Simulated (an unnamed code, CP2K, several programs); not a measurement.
Energy against volume for an 8-atom cell of Li5NCl2 (R-3m) from a materials database, at fixed shape and fractional coordinates, computed by several methods (PBE and r2SCAN, where shown, with plane waves in the unnamed code); the cell shown is that of r2SCAN. With free coordinates or axes held, a curve is too stiff, and on another method's shape its minimum isn't the method's own volume. It is trigonal, R-3m (No. 166); a = 3.623 Å, c = 28.563 Å in the conventional setting, 13.53 Å³ an atom. Around Li lie 6 Cl at 2.56 Å; around Li lie 1 N at 1.90 Å and 3 Cl at 2.51 Å; around Li lie 3 N at 2.10 Å and 3 Li at 2.14 Å; around N lie 8 Li at 1.90–2.10 Å; around Cl lie 6 Li at 2.51–2.56 Å. Calculated for a static, non-magnetic cell. Energies count from each curve's lowest point; fits are third-order Birch-Murnaghan.

Space group R-3m:H (No. 166). a = 3.623 Å, b = 3.623 Å, c = 28.563 Å, α = 90.00°, β = 90.00°, γ = 120.00°

| atom | site | symmetry | x | y | z |
| --- | --- | --- | --- | --- | --- |
| Li | 3b | -3m | 0.3333 | 0.6667 | 0.1667 |
| Li | 6c | 3m | 0.6667 | 0.3333 | 0.2667 |
| Li | 6c | 3m | 0.6667 | 0.3333 | 0.0076 |
| N | 3a | -3m | 0.0000 | 0.0000 | 0.0000 |
| Cl | 6c | 3m | 0.0000 | 0.0000 | 0.2183 |

light PBE (260 eV, its own mesh), on the shape of the cell shown:

| V (Å³/atom) | E (meV/atom) |
| --- | --- |
| 12.444 | 20.31 |
| 12.985 | 5.82 |
| 13.526 | 1.44 |
| 14.067 | 0.00 |
| 14.608 | 3.29 |
| 15.149 | 12.67 |

The points scatter about a smooth fit, as a low cutoff and a light mesh can make them, so no fit is quoted.

PBE/DZVP (CP2K), on the shape of the cell shown:
```csv
V (Å³/atom),E (meV/atom)
11.903,51.02
12.714,16.72
13.526,1.28
14.337,0.00
15.149,9.43
```
V₀ = 14.01 Å³ an atom and B₀ = 41 GPa.

PBE, on the shape of its own relaxed cell:
```csv
V (Å³/atom),E (meV/atom)
12.989,7.10
13.404,1.72
13.818,0.00
14.233,1.44
14.648,5.58
```
V₀ = 13.83 Å³ an atom and B₀ = 40 GPa.

Q: r2SCAN, on the shape of its own relaxed cell, gives
```tsv
V (Å³/atom)	E (meV/atom)
12.714	7.35
13.120	1.75
13.526	0.00
13.932	1.57
14.337	5.99
```
What equilibrium volume and bulk modulus follow?

A: V₀ = 13.53 Å³ an atom and B₀ = 44 GPa.

PBE/SZV (CP2K), on the shape of the cell shown:
```csv
V (Å³/atom),E (meV/atom)
11.903,187.02
12.714,106.86
13.526,52.96
14.337,18.89
15.149,0.00
```
The lowest point is an end point, so the minimum isn't bracketed.

Wall time of the runs with 8 atoms in the input, where recorded: PBE single point in the unnamed code (11 runs), 0.63 to 2.3 s each; r2SCAN single point in the unnamed code (5 runs), 5.3 to 5.7 s each. They ran on 2 threads of Arm Neoverse V2. Each time covers all that its run computed. The hosts were shared with other jobs. The unnamed code was a development build.
